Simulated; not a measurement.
# Equation of state of TbBi under PBEsol

Symmetry: Fm-3m, No. 225, cubic system. Conventional cell: a = 6.280 Å, b = 6.280 Å, c = 6.280 Å, α = 90.00°, β = 90.00°, γ = 90.00°. Bi (site symmetry m-3m) is surrounded by 6 Tb at 3.14 Å. Tb (site symmetry m-3m) has 6 Bi at 3.14 Å as nearest neighbours.

The cell was scaled at fixed shape and fractions and run with an electronic-structure code, all-electron LAPW, scalar-relativistic; PBEsol, k mesh 7 × 7 × 7 on the cell of 2 atoms, fermi-dirac occupations of 0.05 eV, collinear spin, ferromagnetic start, no spin-orbit coupling. Energies are those that the program minimises, any entropy of the smearing included. For a metal such a mesh isn't converged to the digits shown. The magnetic state is the one that the start led to, which needn't be the lowest. Plain semilocal runs treat an open f shell poorly.

```tsv
V (Å³/atom)	energy over the lowest row (meV/atom)
29.1016	22.214
29.7208	10.039
30.3400	2.788
30.9591	0.000
31.5783	1.255
32.1975	?
32.8167	14.324
```

Q: Fit the third-order Birch-Murnaghan form, give V0, B0 and B′, and predict the energy left open.

A: With y = (V0/V)^(2/3), E = E0 + (9 V0 B0/16) [(y - 1)³ B′ + (y - 1)² (6 - 4y)]. Least squares through the rows shown give V0 = 31.0681 Å³/atom, E0 = -0.056 meV, B0 = 51.36 GPa (1 eV/Å³ = 160.218 GPa) and B′ = 4.06, with a largest miss of 0.006 meV. At V = 32.1975 the form with these constants gives 6.140 meV; the run gave 6.159 meV an atom.

Cost: the PBEsol equation of state behind this (2 atoms in its input) needed 4.3 min of wall time on 2 threads of Arm Neoverse V1. The host was shared with other jobs. The program was a development build.
